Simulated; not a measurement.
A sound run on Cr (P63/mmc), free moments (DFT, LDA, all-electron LAPW, scalar-relativistic):

```yaml
crystal:
  lattice:
    - [2.714, 0.0, 0.0]
    - [-1.357, 2.3503929459, 0.0]
    - [0.0, 0.0, 4.41]
  atoms:
    - { symbol: Cr, position: [0.3333333333, 0.6666666667, 0.25], spin: 3.0 }
    - { symbol: Cr, position: [0.6666666667, 0.3333333333, 0.75], spin: 3.0 }
magnetization:
  spin_polarized: true
kpoints:
  mp_grid: { grid: [12, 12, 7] }
scf:
  occupations: { method: fermi_dirac, width: 0.03 }
  lower_state_search: "off"
hamiltonian:
  xc: lda
  pseudopotentials: { kind: all_electron, lapw: { basis_error: 0.0005 } }
output:
  forces: true
  stress: true
  eigenvalues: false
  populations: true
```

It converged in 19 iterations. Site moments (μB): Cr1 0.54, Cr2 0.54. Cell moment 1.12 μB. Pressure -38.34 GPa.

The input is then changed, output keys apart:

```diff
-  mp_grid: { grid: [12, 12, 7] }
+  mp_grid: { grid: [1, 1, 1] }
+  max_iter: 80
```

Task: What does the program do with it?

Result: The run converged. Free energy -57084.0676 eV against -57080.6297 eV, cell moment 8.00 μB, pressure 23.40 GPa. These settings were drawn wide on purpose, so the numbers show their effect and aren't offered as converged values. The fault put in on purpose is one k-point for a small cell; the log may name another complaint first.
```
settings of this run that can trade accuracy for cost: output.eigenvalues: false. Do not mix this run's numbers with those of runs without the same settings; the input reference describes each key
Cr: projections on atomic orbitals take those of the free atom 1s2 2s2 2p6 3s2 3p6 3d5 4s1, of charge +0.00 (hamiltonian.pseudopotentials.projection_atoms)
LAPW: plane waves up to 8.479 Å⁻¹, error target 5.0e-4 eV per atom; small_component_spin mean_spin; Cr in spheres of 1.353 Å, 14 of its electrons in bands, Dirac shells [] (how accurate: hamiltonian.pseudopotentials.lapw.basis_error, Limitations)
Engine: dft
Pseudopotentials: kind: all_electron
Pseudopotential: Cr, LAPW, valence charge 14, lapw/all_electron/scalar/gaussian/Cr, Koelling and Harmon's equation, gaussian nucleus
Functional definition: SPW92
  exchange = slater_x
  correlation = pw_c
Crystal: 2 atoms, lattice volume = 28.131 Å³
Basis set: ecut = 273.9339548943398 eV, 287 PW (Γ), exchange–correlation at level 2
Bands: 21, of which v1, the nominal top of the filled ones, is band 14 counted from 1 (13 counted from 0)
Symmetry: 24 space group operations
Space group: P63/mmc (ITA 194), of the structure as read, at distance tolerance 3.0e-5 Å
Magnetic group: BNS 194.263 (UNI 1493), of the structure as read, at distance tolerance 3.0e-5 Å
k-points: 1
Non-local potential: Cr, projectors of the file, none
Initial density: superposition of atomic densities (chi_scale 0.1, normalization cell)
Starting moments: Σ|m| = 6 μB on 2 of 2 sites
Initial wavefunctions: plane waves of lowest kinetic energy (no species holds an atomic orbital)
Functional: x = slater, c = lda
iter 1 solved again at ethr=2.23e-3 eV; its pass at ethr=1.00e-1 eV (dr2=6.26e-1 eV) is discarded
SCF iter   1: F=—  HF=-57085.697623 eV  |F-HF|=—  |Δ(HF+E_count)|=         —  Δρ=3.65e-2 (↑3.65e-2 ↓3.60e-2)  dr2=6.26e-1  dr2_m=7.85e-2  M=6.000 μB ∫|m|=6.002 μB  β_m=1.00  ethr=2.23e-3  ⟨swp⟩=2.0  Hψ=276  notcnv=0
[...]
  E_kinetic    = 57734.114954
  E_xc         = -2548.733689
  E_electrostatic = -112269.448874  (all electrons and nuclei)
  E_smearing   = -0.000000  (= −TS)
  E_closure    = 0.000000  (closes the sum)
  E_atoms      = -57061.099246  (free atoms, spherical and without spin; not in F)
  Σ components = -57084.067609   (vs F -57084.067609, Δ=0.00e0)
  Basis errors (estimates in eV, not in F): energy 8.2e-5 per atom: plane waves 6.6e-5 (4.8e-5 summed), levels above the bands 1.9e-95, relativity 2.8e-9, radial functions 1.6e-5, core shells 6.1e-9; eigenvalues (radial functions only) 2.9e-7; not estimated: angular momenta, meshes, grids; target (lapw.basis_error) 5.0e-4; muffin-tin radii Cr 1.353 Å
--- Forces (eV/Å), atoms counted from 1 ---
  atom   1  Cr    -0.00000000    -0.00000000     0.00000000
  atom   2  Cr     0.00000000     0.00000000     0.00000000
  max |Σ_I F_I| component: 0.00e0 eV/Å
--- Stress (GPa, compression-positive) ---
        5.769686       0.000000       0.000000
        0.000000       5.769686       0.000000
        0.000000       0.000000      58.667683
  P = ⅓ Tr σ = 23.4024 GPa (234.024 kbar)
--- Löwdin populations: 2 sites ---
  site symbol       q [e]    m [muB]
     0     Cr     23.4976     3.4985
     1     Cr     23.4976     3.4985
  spilling = 0.020935 (of n_electrons = 48.000000)
settings of this run that can trade accuracy for cost: output.eigenvalues: false. Do not mix this run's numbers with those of runs without the same settings; the input reference describes each key
```

Of two timed runs behind this (inputs of 2 atoms), the shorter took 1.8 s of wall time and the longer 39 s, on one thread of Arm Neoverse V2. Launch command: `dft run input.yaml --threads 1 --pin off --max-ram 3072MiB --backend cpu --events-out ev --progress --plain --runs-dir out`. The hosts were shared with other jobs. The program was a development build.
